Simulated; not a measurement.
The system is MnAu.

```
CELL_PARAMETERS angstrom
3.20776 0.00000 0.00000
0.00000 3.20776 0.00000
0.00000 0.00000 3.20776
ATOMIC_POSITIONS crystal
Au 0.00000 0.00000 0.00000
Mn 0.50000 0.50000 0.50000
```

The cell comes from a database or a generator and needn't be the stable form of this composition.

```yaml
Program: an electronic-structure code
Task: single point
Functional: PBEsol
Potentials_or_basis: all-electron LAPW, scalar-relativistic
Cutoff: 252 eV (chosen from the basis error)
Basis_error_allowed: 0.001 eV/atom
k_mesh: 8 × 8 × 8
Occupations: fermi-dirac, width 0.05 eV
Spin: collinear spin, ferromagnetic start
Starting_moments: "[0.0, 4.0] μB"
```

On this cell: pressure -6.0 GPa; largest force zero by symmetry; net moment 4.06 μB per cell; site moments Au +0.06; Mn +3.94 μB; band gap on the k mesh none (metal or under the smearing width).

The same run follows on a disturbed copy (atoms moved at random, drawn with an rms of 0.05 Å):

```xyz
2
Lattice="3.2078 0.0000 0.0000 0.0000 3.2078 0.0000 0.0000 0.0000 3.2078" Properties=species:S:1:pos:R:3 pbc="T T T"
Au   -0.0021   -0.0116   -0.0691
Mn    1.6053    1.6502    1.5995
```

What changes?

The energy (extrapolated to zero smearing) moves by +7.2 meV/atom; pressure -5.7 GPa; largest force 0.336 eV/Å; net moment 4.06 μB per cell; site moments Au +0.07; Mn +3.92 μB; band gap on the k mesh none (metal or under the smearing width).

Forces on the atoms (eV/Å):
```
Au   0.014  0.225  0.250
Mn  -0.014 -0.224 -0.250
```

Stress tensor (GPa, compression positive):
```
-5.58  0.02  0.02
 0.02 -5.73  0.30
 0.02  0.30 -5.76
```

Timing: of two timed runs behind this (PBEsol single point; inputs of 2 atoms), the shorter took 19 s of wall time and the longer 3.7 min, on 2 threads of Arm Neoverse V1. Launch command: `dft run input.yaml --threads 2 --pin off --max-ram 6144MiB --backend cpu --events-out ev --progress --plain --runs-dir out`. The hosts were shared, so the times are rough. The program was a development build.
